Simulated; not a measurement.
# K3CrO8 (I-42m): reference runs, part 2 of 2

Earlier steps stand in the parts before.

## 3. Single point, PBE, collinear spin, ferromagnetic start (atoms moved at random, drawn with an rms of 0.05 Å)

File input.yaml:

```yaml
crystal:
  lattice:
    - [-3.347, 3.347, 3.7868]
    - [3.347, -3.347, 3.7868]
    - [3.347, 3.347, -3.7868]
  atoms:
    - { symbol: Cr, position: [0.003062, 0.000265, 0.003355], spin: 3.0 }
    - { symbol: K, position: [0.252189, 0.750204, 0.504436] }
    - { symbol: K, position: [0.742319, 0.248703, 0.500287] }
    - { symbol: K, position: [0.492824, 0.506196, 0.004552] }
    - { symbol: O, position: [0.187538, 0.775664, 0.001402] }
    - { symbol: O, position: [0.803683, 0.80063, 0.589996] }
    - { symbol: O, position: [0.790139, 0.20113, 0.013337] }
    - { symbol: O, position: [0.219913, 0.21605, 0.412018] }
    - { symbol: O, position: [0.948417, 0.687907, 0.004895] }
    - { symbol: O, position: [0.043698, 0.044119, 0.718956] }
    - { symbol: O, position: [0.677028, 0.952187, -0.000364] }
    - { symbol: O, position: [0.319756, 0.314764, 0.266537] }
hamiltonian:
  xc: pbe
  pseudopotentials: { kind: paw }
magnetization:
  spin_polarized: true
kpoints:
  mp_grid: { grid: [6, 6, 6] }
scf:
  occupations: { method: fermi_dirac, width: 0.05 }
output:
  forces: true
  stress: true
  eigenvalues: true
```

Potentials or basis: built-in PAW.

Started as:

```bash
> dft run input.yaml --threads 4 --pin off --max-ram 11264MiB --backend cpu --events-out ev --progress --plain --runs-dir out
```

What it wrote:

```text
Warning: RAYON_NUM_THREADS=4 ignored (pool sized by the plan → 4); use --threads N
Engine: dft, aarch64-unknown-linux-gnu
Pseudopotentials: kind: paw
Pseudopotential: Cr, paw, valence charge 14, recommended cutoff 420 eV (normal), Cr.paw
Pseudopotential: K, paw, valence charge 9, recommended cutoff 420 eV (normal), K.paw
Pseudopotential: O, paw, valence charge 6, recommended cutoff 420 eV (normal), O.paw
Functional definition: PBE
  parameter kappa = 0.804
  parameter beta = 0.06672455060314922
  exchange = pbe_x(kappa = kappa, mu = beta*pi^2/3)
  correlation = pbe_c(beta = beta)
Crystal: 12 atoms, lattice volume = 169.685 Å³
Basis set: ecut = 420 eV, 3293 PW (Γ), exchange–correlation on 90×90×90 points (8 copies of the dense FFT grid, shifted against one another)
Bands: 58, of which v1, the nominal top of the filled ones, is band 45 counted from 1 (44 counted from 0)
Symmetry: 1 space group operations
Space group: P1 (ITA 1), of the structure as read, at distance tolerance 5.5e-5 Å
Magnetic group: BNS 1.1 (UNI 1), of the structure as read, at distance tolerance 5.5e-5 Å
k-points: 112 of 216 (time reversal used)
Non-local potential: Cr, projectors of the file, l = 0: 3, l = 1: 2, l = 2: 3, l = 3: 1
Non-local potential: K, projectors of the file, l = 0: 3, l = 1: 2, l = 2: 2
Non-local potential: O, projectors of the file, l = 0: 2, l = 1: 2, l = 2: 1
[... 43 lines left out ...]
  E_xc         = -1133.646992
  E_vxc        = -1423.337570  (∫ρ·V_xc dr)
  E_paw        = -4795.916931  (= ΣΔE_a)
  E_vpaw       = -598.797107  (= ΣTr[D̂ρ^β])
  E_aug_tail   = 0.019387  (compensation charges beyond the density's cutoff)
  E_ewald      = -4917.416014
  E_smearing   = -0.000000  (= −TS)
  E_closure    = -0.000000  (closes the sum)
  Σ components = -12524.576078   (vs F -12524.576078, Δ=0.00e0)
--- Forces (eV/Å), atoms counted from 1 ---
  atom   1  Cr     0.09232805    -1.15893562    -0.02097308
  atom   2  K     -0.06536330    -0.06514466    -0.03162777
  atom   3  K     -0.00134814     0.10040160     0.04608176
  atom   4  K     -0.11626864     0.07164294     0.02572371
  atom   5  O     -0.13154420     0.13425265    -0.05103336
  atom   6  O      0.23773454     0.12462950     0.75544770
  atom   7  O     -0.27464191    -0.00868931    -0.60548404
  atom   8  O     -0.05452088    -0.02183561     0.72583086
  atom   9  O     -0.23809948     0.19509320    -0.04521076
  atom  10  O      0.12332476     0.20863197    -1.17863322
  atom  11  O      0.10390083     0.19474848     1.04349571
  atom  12  O      0.32447279     0.22520942    -0.66361894
  max |Σ_I F_I| component: 2.56e-5 eV/Å
--- Stress (GPa, compression-positive) ---
        2.110407      -0.396322       0.638925
       -0.396322       2.628330       0.243864
        0.638925       0.243864      -1.060623
  P = ⅓ Tr σ = 1.2260 GPa (12.260 kbar)
--- Band table (eV; the first three rows and the last of 224) ---
  k-point 0 ↑: bands = ["-67.5408", "-38.9742", "-38.9709", "-38.7611", "-23.6131", "-23.0779", "-23.0436", "-16.7843", "-16.3072", "-16.0680", "-15.9696", "-9.7272", "-9.6171", "-9.5534", "-9.4472", "-7.1060", "-7.0728", "-7.0602", "-6.8287", "-6.6282", "-6.6237", "-6.4964", "-6.4361", "-6.4184", "-1.1749", "-0.8775", "-0.7233", "-0.2815", "-0.1360", "-0.0918", "0.0112", "0.4034", "0.4627", "1.1092", "1.1648", "1.7913", "2.5157", "3.1706", "3.4306", "3.4951", "4.8192", "4.9998", "5.0429", "5.0948", "5.3656", "7.5783", "7.7900", "7.8786", "8.2148", "9.3918", "9.6384", "9.7509", "9.9678", "10.6579", "12.9178", "13.0656", "13.0993", "13.1375"]
  k-point 1 ↑: bands = ["-67.5408", "-38.9742", "-38.9709", "-38.7611", "-23.6125", "-23.0768", "-23.0447", "-16.7882", "-16.3034", "-16.0695", "-15.9741", "-9.8256", "-9.5658", "-9.5184", "-9.3953", "-7.1390", "-7.0595", "-7.0478", "-6.8094", "-6.6328", "-6.6155", "-6.5008", "-6.4742", "-6.4232", "-1.1618", "-0.8459", "-0.7367", "-0.2729", "-0.1414", "-0.1015", "0.0133", "0.3650", "0.4501", "1.0852", "1.1418", "1.8310", "2.5282", "3.1834", "3.3760", "3.4719", "4.8167", "4.9923", "5.0454", "5.1020", "5.3968", "7.5570", "7.7505", "7.8985", "8.2219", "9.2721", "9.6472", "9.8827", "10.0064", "10.8724", "12.7871", "13.0170", "13.2176", "13.2755"]
  k-point 2 ↑: bands = ["-67.5408", "-38.9742", "-38.9709", "-38.7611", "-23.6113", "-23.0746", "-23.0469", "-16.7958", "-16.2937", "-16.0730", "-15.9851", "-9.9039", "-9.5514", "-9.4873", "-9.2888", "-7.1562", "-7.0588", "-7.0392", "-6.7712", "-6.6487", "-6.5820", "-6.5583", "-6.5047", "-6.4308", "-1.1575", "-0.8053", "-0.7516", "-0.2518", "-0.1525", "-0.1286", "0.0004", "0.2982", "0.4353", "1.0451", "1.0980", "1.9009", "2.5330", "3.1793", "3.3754", "3.4468", "4.7918", "4.9946", "5.0294", "5.1539", "5.4645", "7.5018", "7.6980", "7.9132", "8.1653", "9.0666", "9.6597", "10.0474", "10.0966", "11.3931", "12.7379", "12.9710", "13.3460", "13.3982"]
  k-point 111 ↓: bands = ["-66.3285", "-38.1318", "-37.5413", "-37.5048", "-23.6109", "-23.0661", "-23.0503", "-16.7819", "-16.3218", "-16.1138", "-16.0191", "-9.9093", "-9.7333", "-9.3009", "-9.2265", "-7.1774", "-7.1720", "-7.0747", "-6.7231", "-6.6087", "-6.5995", "-6.5142", "-6.4907", "-6.4787", "-1.3060", "-0.6943", "-0.6698", "-0.2914", "-0.2613", "-0.1534", "-0.1066", "0.5060", "0.5145", "1.1905", "1.2236", "1.7938", "2.6187", "3.1830", "3.6250", "3.6977", "4.8990", "4.9724", "5.1520", "5.1957", "7.2481", "8.0136", "8.1303", "8.4027", "8.4286", "9.0250", "9.2621", "10.2654", "10.5567", "11.8523", "12.6417", "13.4535", "13.4893", "13.7195"]
```

Run time: 90 s. Hardware: 4 threads of Arm Neoverse V2, shared host; peak memory 1.6 GiB.

Results:

* Free energy: -12524.5761 eV
* Pressure: 1.2 GPa
* Largest force: 1.203 eV/Å
* Band gap on the k mesh: 1.74 eV, indirect (least direct gap 1.94 eV)
* Net moment: 1.00 μB per cell
* Absolute moment: 1.45 μB per cell
* Site moments: Cr +0.93; K +0.00, -0.00; O -0.01, -0.00, -0.02, -0.03 μB

Forces in eV/Å, atoms in the order of the input:
```
Cr   0.092 -1.159 -0.021
K   -0.065 -0.065 -0.032
K   -0.001  0.100  0.046
K   -0.116  0.072  0.026
O   -0.132  0.134 -0.051
O    0.238  0.125  0.755
O   -0.275 -0.009 -0.605
O   -0.055 -0.022  0.726
O   -0.238  0.195 -0.045
O    0.123  0.209 -1.179
O    0.104  0.195  1.043
O    0.324  0.225 -0.664
```

Stress tensor (GPa, compression positive):
```
 2.11 -0.40  0.64
-0.40  2.63  0.24
 0.64  0.24 -1.06
```

Caveat: the pressure holds a Pulay correction of +0.6 GPa for the finite cutoff; a cell with one magnetic atom can't hold antiferromagnetic order, which such compounds often take.
